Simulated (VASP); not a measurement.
HfSc:

```
Hf Sc
1.0
     3.24012    0.00000    0.00000
    -1.62006    2.80603    0.00000
     0.00000    0.00000    5.10413
Hf Sc
1 1
Direct
  0.65244 0.31179 0.45760
  0.34756 0.68821 0.04240
```

The cell comes from a database or a generator and needn't be the stable form of this composition.

The cell isn't the ideal one: atom 1 moved 0.45 Å.

```yaml
Program: VASP 6.6.1
Task: relaxation of cell and atoms
Functional: TPSS
Potentials_or_basis: VASP PAW PBE potentials, release 64 (Hf_pv, Sc_sv)
Cutoff: 600 eV
k_mesh: 7 × 7 × 4
Occupations: methfessel-paxton, width 0.1 eV
Spin: no spin polarisation
```

At the start: pressure 3.3 GPa; volume 23.20 Å³/atom.

Problem. How do energy, volume and symmetry change on relaxing?

Solution. Over 21 steps the energy falls by 237.9 meV/atom and the volume is 22.71 Å³/atom (-2.1 %); space group P-6m2 (No. 187, to 0.05 Å).

The path:
```
step  energy change (eV)  largest force (eV/Å)  pressure (GPa)  volume (Å³)
   1              0.0000                2.5926            3.32        46.41
   2             -0.3212                0.2747           -5.36        49.63
   3             -0.3288                0.4595           -4.39        49.12
   4             -0.4094                0.3659            1.25        45.23
   5             -0.4094                0.3657            1.40        45.14
   6             -0.4468                0.2865            1.04        45.09
   7             -0.4109                0.7083            1.48        44.85
   8             -0.4660                0.1636            0.79        45.04
   9             -0.4676                0.1555            0.83        45.01
  10             -0.4722                0.0868           -0.93        45.92
  11             -0.4731                0.1014           -0.44        45.66
  12             -0.4746                0.0543            0.21        45.31
  13             -0.4746                0.0586            0.16        45.34
  14             -0.4752                0.0379            0.00        45.42
  15             -0.4754                0.0224           -0.19        45.53
  16             -0.4757                0.0231            0.07        45.38
  17             -0.4757                0.0229            0.11        45.39
  18             -0.4757                0.0220            0.03        45.41
  19             -0.4757                0.0224            0.00        45.40
  20             -0.4757                0.0227            0.02        45.39
  21             -0.4758                0.0116            0.01        45.42
```

Final structure:
```
CELL_PARAMETERS angstrom
3.21544 -0.00015 -0.00037
-1.60784 2.78575 -0.00046
0.00020 0.00078 5.07063
ATOMIC_POSITIONS crystal
Hf 0.66632 0.33284 0.49975
Sc 0.33368 0.66716 0.00025
```

Caveat: the PAW data sets were made with another functional, which shifts forces and pressure a little.

The TPSS cell relaxation behind this (2 atoms in its input) needed 47 min (wall time) on one MPI rank of Intel Xeon Platinum 8488C (Sapphire Rapids). Command: `mpirun -np 1 vasp_std > vasp.out`. The host was shared with other jobs.
